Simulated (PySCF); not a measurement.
**Piperidine (C5H11N): geometry, NMR shifts, spin-spin couplings, electronic excitations and core binding energies**

What NMR shifts, spin-spin couplings, electronic excitations and core binding energies should Piperidine (C5H11N) (`C1CCNCC1`) show?

Computed with PySCF 2.14.0, with density-fitted response routines of our own, on a single molecule in the gas phase. Atoms count from 0, in the outputs and in this text.

### 1 The starting structure

17 atoms, charge 0, multiplicity 1; geometry from: MMFF94s.

Bonds of the start (Å): C0–C1 1.53, C1–C2 1.53, C2–N3 1.47, N3–C4 1.47, C4–C5 1.53, C5–C0 1.53, C0–H6 1.10, C0–H7 1.10, C1–H8 1.10, C1–H9 1.10, C2–H10 1.10, C2–H11 1.10, N3–H12 1.02, C4–H13 1.10, C4–H14 1.10, C5–H15 1.10, C5–H16 1.10.

### 2 Geometry optimisation at PBE0-D3(BJ)/def2-SVP

What the job is given:

```
{"job": {"xc": "PBE0", "basis": "def2-SVP", "d3": "d3bj", "grid": 1, "kind": "geom"}, "charge": 0, "multiplicity": 1}
C      1.066501    -0.717728     0.393295
C     -0.100386    -1.344697    -0.364037
C     -1.396929    -0.575006    -0.117037
N     -1.259894     0.844885    -0.451022
C     -0.188988     1.466150     0.332305
C      1.155605     0.777652     0.103180
H      0.926966    -0.872254     1.470339
H      2.004189    -1.211587     0.115936
H     -0.223750    -2.388814    -0.055343
H      0.124026    -1.352509    -1.438186
H     -1.709477    -0.681420     0.928876
H     -2.197833    -1.005705    -0.728009
H     -1.034100     0.929517    -1.442460
H     -0.110530     2.521378     0.048445
H     -0.449808     1.447147     1.397460
H      1.474346     0.929234    -0.935879
H      1.920062     1.233757     0.742136
```

Launch:

```bash
$ OMP_NUM_THREADS=1 python probes_run.py task.json out
```

This one command runs all jobs of the session in turn.

**Question.** This job is followed by: GIAO PBE0/pcSseg-1 NMR shielding, non-relativistic, gas phase; B3LYP/pcJ-1 indirect spin-spin coupling, non-relativistic, gas phase; TDDFT wB97X-D/def2-SVPD, vertical, gas phase, core orbitals frozen in the response; GIAO CAM-B3LYP/pcSseg-2 NMR shielding, non-relativistic, gas phase; delta-SCF UKS SCAN, pcX-2 on the ionised atom, pcseg-1 elsewhere, spin-free X2C. What will the session give for the following? point group; rotational constants (main isotopes); 13C shifts against TMS (PBE0/pcSseg-1, means over atoms taken as alike); 1H shifts against TMS (PBE0/pcSseg-1, means over atoms taken as alike); 15N shifts against NH3 (PBE0/pcSseg-1); largest coupling of the table (B3LYP/pcJ-1); lowest singlet (wB97X-D/def2-SVPD); brightest single state of those computed; lowest triplet; vertical ionisation energy (ΔSCF); C1s binding energies, SCAN/pcX-2; N1s binding energies, SCAN/pcX-2; range of the shift of C1.

The runs gave:

| quantity | value |
| --- | --- |
| point group | Cs |
| rotational constants (main isotopes) | 4.52, 4.43, 2.55 GHz |
| 13C shifts against TMS (PBE0/pcSseg-1, means over atoms taken as alike) | 48.8, 30.7, 27.3 ppm |
| 1H shifts against TMS (PBE0/pcSseg-1, means over atoms taken as alike) | 2.66, 1.52, 1.15, -0.21 ppm |
| 15N shifts against NH3 (PBE0/pcSseg-1) | 53.4 ppm |
| largest coupling of the table (B3LYP/pcJ-1) | 1J(C,H) C2–H10, 138.8 Hz |
| lowest singlet (wB97X-D/def2-SVPD) | 6.22 eV (199 nm), f = 0.010 |
| brightest single state of those computed | state 2, 6.95 eV, f = 0.029 |
| lowest triplet | 6.08 eV |
| vertical ionisation energy (ΔSCF) | 8.37 eV |
| C1s binding energies, SCAN/pcX-2 | C2 291.10, C0 290.43, C1 290.32 eV |
| N1s binding energies, SCAN/pcX-2 | N3 404.49 eV |
| range of the shift of C1 | 30.7 to 33.5 ppm |

**Reading.** Relaxing lowered the energy by 0.051 eV in 4 steps; the close pair that moved most is N3–C4, from 1.465 to 1.450 Å. H10, H11, H13, H14 (mean) (hydrogen on an sp3 CH2 bonded to N) lies farthest downfield among hydrogen, at 2.66 ppm; its carbon carries N, an electronegative neighbour. At PBE0/pcSseg-1: The widest tensor belongs to N3: span 72 ppm, with a paramagnetic part of -107 ppm. Of the pairs tabulated at B3LYP/pcJ-1, C2–H10 (mean over like pairs) couples most strongly (138.8 Hz; Fermi contact 137.4 Hz). Couplings across rotatable bonds belong to this one conformer; where others are populated, the observed values are averages. The lowest singlet, at 6.22 eV, is HOMO→LUMO 0.70, HOMO→LUMO+3 0.10 and is weak; of the 10 states computed, the strongest absorption comes from state 2 at 6.95 eV. The lowest triplet lies 0.14 eV below the lowest singlet (triplets in Tamm-Dancoff, singlets in full TDDFT). At wB97X-D/def2-SVPD, the highest states lie near or above the ionisation energy, where they hang on the basis. The orbital energy would give 8.09 eV for ionisation, ΔSCF gives 8.37 eV. The dipole moment, 1.20 D, compares with 0.82 D measured (one conformer here). C2 (sp3 CH2 bonded to N) binds its C1s electron 0.78 eV more tightly than C1 (sp3 CH2 in a ring). In ppm, C1 (with its like atoms) moves most: its shift spreads over 2.8 ppm, from 30.7 (PBE0/pcSseg-1) to 33.5 (CAM-B3LYP/pcSseg-2).

**Sources of the measured values.**

From NIST CCCBDB Release 22 (SRD 101), experimental dipoles, for the gas: dipole moment 0.82 D.

Timing: 6 timed runs behind this (inputs of 17 atoms) took 17 to 85 s of wall time each (median 46 s), on one thread of Arm Neoverse V1. Among them: PBE0/pcSseg-1 NMR shielding, 17 s; PBE0-D3(BJ)/def2-SVP geometry optimisation, 36 s; B3LYP/pcJ-1 indirect spin-spin coupling, 55 s; TDDFT wB97X-D/def2-SVPD, 59 s; CAM-B3LYP/pcSseg-2 NMR shielding, 85 s. The times give a sense of scale, and aren't a controlled comparison. The hosts were shared with other jobs.
